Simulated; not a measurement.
AlNi3:

```
Ni Al
1.0
     3.52305    0.00000    0.00000
     0.00000    3.52305    0.00000
     0.00000    0.00000    3.52305
Ni Al
3 1
Direct
  0.50000 0.50000 0.00000
  0.50000 0.00000 0.50000
  0.00000 0.50000 0.50000
  0.00000 0.00000 0.00000
```

The cell is a database's computed one.

Program: an electronic-structure code. Alike in all runs: level PBE; spin collinear, ferromagnetic start; cell as given; smearing fermi-dirac 0.05 eV.

Problem. Order these runs on this cell by their pressure, lowest first.
A. potentials or basis built-in PAW; fixed moment (μB) 6.0; k mesh 6 × 6 × 6; cutoff (eV) 420
B. potentials or basis NC; k mesh 8 × 8 × 8; cutoff (eV) 1400; points for each segment of the path 14
C. potentials or basis built-in PAW; fixed moment (μB) 4.5; k mesh 6 × 6 × 6; cutoff (eV) 420
D. potentials or basis built-in PAW; fixed moment (μB) 3.8; k mesh 6 × 6 × 6; cutoff (eV) 420
E. potentials or basis built-in PAW; fixed moment (μB) 3.0; k mesh 6 × 6 × 6; cutoff (eV) 420

Solution. B (7.4 GPa), E (14.4 GPa), D (18.5 GPa), C (22.5 GPa), A (37.1 GPa).

Caveats: the total moment is fixed, so each spin has its own Fermi level (some runs); the thresholds are loose for stress (some runs); the pressure on the cell as given is tens of GPa (some runs).

Wall-clock times with 4 atoms in the input: PBE single point (4 runs), 2 to 2.8 s each; PBE band structure, 32 s. They ran on 2 threads of Intel Xeon Platinum 8259CL (Skylake/Cascade Lake). Each time covers all that its run computed. The hosts were shared, so the times are rough. The program was a development build.
